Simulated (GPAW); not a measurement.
# Ni: equation of state with r2SCAN

The system is Ni.

```
Ni
1.0
     0.00000    1.73757    1.73757
     1.73757    0.00000    1.73757
     1.73757    1.73757    0.00000
Ni
1
Direct
  0.00000 0.00000 0.00000
```

```json
{
  "Program": "GPAW 26.7.0",
  "Task": "equation of state",
  "Functional": "r2SCAN",
  "Potentials or basis": "GPAW PAW data sets (gpaw-data 1.2.1)",
  "Cutoff": "600 eV",
  "Basis": "pw",
  "k mesh": "13 × 13 × 13",
  "Occupations": "fermi-dirac, width 0.05 eV",
  "Spin": "collinear spin, ferromagnetic start",
  "Starting moments": "[1.0] μB"
}
```

* Equilibrium volume: 10.70 Å³/atom (rough: see the caveat)
* Bulk modulus: 206 GPa (rough)

Energy against volume, from the lowest point:
```csv
volume (Å³/atom),energy (meV/atom)
9.862,49.18
10.072,26.38
10.282,11.14
10.492,2.60
10.702,0.00
10.912,2.58
11.122,10.01
```

Run time: 12 min on 1 thread of Arm Neoverse V2 (shared host), peak memory 0.54 GiB.

Caveat: the stock nickel data set gives pressures a few GPa off other programs; the PAW data sets were made with another functional, which shifts forces and pressure a little.
